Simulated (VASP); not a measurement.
Runs of VASP 6.6.1 on GaS. It takes space group P6_3/mmc (No. 194, hexagonal). Conventional cell: a = 3.585 Å, b = 3.585 Å, c = 15.500 Å, α = 90.00°, β = 90.00°, γ = 120.00°. Ga (site symmetry 3m) is surrounded by 3 S at 2.34 Å and 1 Ga at 2.48 Å. S (site symmetry 3m) has 3 Ga at 2.34 Å as nearest neighbours. 

```tsv
task	level	potentials or basis	cell	k mesh	cutoff (eV)	smearing	atoms held fixed (from 0)	gap on the mesh (eV)	pressure (GPa)	largest force (eV/Å)
electron localisation function	TPSS+D3(BJ)	VASP PAW PBE potentials, release 64 (Ga_d, S)	as given	9 × 9 × 2	520	gaussian 0.01 eV	-	1.64	-2.0	(a)
electron localisation function	rSCAN+D4	VASP PAW PBE potentials, release 64 (Ga_d, S)	as given	9 × 9 × 2	520	gaussian 0.01 eV	-	(c)	-1.6	0.25
single point	LDA	VASP PAW LDA potentials, release 64 (Ga_d_GW, S_GW)	as given	9 × 9 × 2	550	gaussian 0.05 eV	-	(b)	-3.3	0.23
relaxation of the atoms	LDA	VASP PAW LDA potentials, release 64 (Ga_d, S)	atoms relaxed from: atoms moved at random, drawn with an rms of 0.02 Å	7 × 7 × 2	520	gaussian 0.01 eV	[0]	1.46	-1.6	-
```

Alike in all rows: no spin polarisation.

Question: Fill in the values left out.

Answer: (a) 0.31; (b) 1.42; (c) 1.88.

Caveats: an odd mesh through Γ misses points on the zone boundary, where band edges often lie; the PAW data sets were made with another functional, which shifts forces and pressure a little (some runs).

A k mesh can miss the band edges, and the runs leave out spin-orbit coupling on Ga.

Runs at the PBE level aren't shown here.

Cost: 4 timed runs behind this (inputs of 8 atoms) took 2.4 to 28 min of wall time each, on one MPI rank of Intel Xeon Platinum 8559C (Emerald Rapids). Of these: LDA single point, 2.4 min; LDA relaxation, 28 min. Launch command of the longest: `mpirun -np 1 vasp_std > vasp.out`. The times give a sense of scale, and aren't a controlled comparison. The hosts were shared with other jobs, which can slow a run.
